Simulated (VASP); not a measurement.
Crystal: IrO2.

```
Ir O
1.0
     4.90337    0.00000    0.00000
     0.00000    4.90337    0.00000
     0.00000    0.00000    4.90337
Ir O
4 8
Direct
  0.50000 0.50000 0.00000
  0.50000 0.00000 0.50000
  0.00000 0.50000 0.50000
  0.00000 0.00000 0.00000
  0.15013 0.84987 0.34987
  0.84987 0.34987 0.15013
  0.34987 0.15013 0.84987
  0.65013 0.65013 0.65013
  0.84987 0.15013 0.65013
  0.15013 0.65013 0.84987
  0.65013 0.84987 0.15013
  0.34987 0.34987 0.34987
```

Measurements of this composition are mostly on another form, of space group No. 136.

* Program: VASP 6.6.1
* Task: relaxation of cell and atoms
* Functional: PBEsol
* Potentials or basis: VASP PAW PBE potentials, release 64 (Ir, O)
* Cutoff: 600 eV
* k mesh: 6 × 6 × 6
* Occupations: gaussian, width 0.1 eV
* Spin: no spin polarisation

At the start: pressure -5.6 GPa; volume 9.82 Å³/atom.

Question: Where does the relaxation end?

Answer: Over 8 steps the energy falls by 3.0 meV/atom and the volume is 9.66 Å³/atom (-1.7 %); space group Pa-3 (No. 205, to 0.05 Å).

Step by step:
| step | energy change (eV) | largest force (eV/Å) | pressure (GPa) | volume (Å³) |
| --- | --- | --- | --- | --- |
| 1 | 0.0000 | 0.0527 | -5.55 | 117.89 |
| 2 | 0.0981 | 0.0754 | 11.90 | 112.18 |
| 3 | -0.0356 | 0.0120 | -0.04 | 115.90 |
| 4 | -0.0356 | 0.0110 | 0.07 | 115.86 |
| 5 | -0.0357 | 0.0095 | -0.09 | 115.92 |
| 6 | -0.0357 | 0.0093 | -0.09 | 115.92 |
| 7 | -0.0357 | 0.0071 | -0.07 | 115.92 |
| 8 | -0.0357 | 0.0039 | -0.03 | 115.91 |

Final structure:
```yaml
crystal:
  lattice:
    - [4.87572, 0.00000, 0.00000]
    - [0.00000, 4.87572, 0.00000]
    - [0.00000, 0.00000, 4.87572]
  atoms:
    - { symbol: Ir, position: [0.50000, 0.50000, 0.00000] }
    - { symbol: Ir, position: [0.50000, 0.00000, 0.50000] }
    - { symbol: Ir, position: [0.00000, 0.50000, 0.50000] }
    - { symbol: Ir, position: [0.00000, 0.00000, 0.00000] }
    - { symbol: O, position: [0.15040, 0.84960, 0.34960] }
    - { symbol: O, position: [0.84960, 0.34960, 0.15040] }
    - { symbol: O, position: [0.34960, 0.15040, 0.84960] }
    - { symbol: O, position: [0.65040, 0.65040, 0.65040] }
    - { symbol: O, position: [0.84960, 0.15040, 0.65040] }
    - { symbol: O, position: [0.15040, 0.65040, 0.84960] }
    - { symbol: O, position: [0.65040, 0.84960, 0.15040] }
    - { symbol: O, position: [0.34960, 0.34960, 0.34960] }
```

Caveat: the PAW data sets were made with another functional, which shifts forces and pressure a little.

Run time: the PBEsol cell relaxation behind this (12 atoms in its input) needed 7.4 min (wall time) on one MPI rank of Intel Xeon Platinum 8488C (Sapphire Rapids). Launch command: `mpirun -np 1 vasp_std > vasp.out`. The host was shared, so the time is rough.
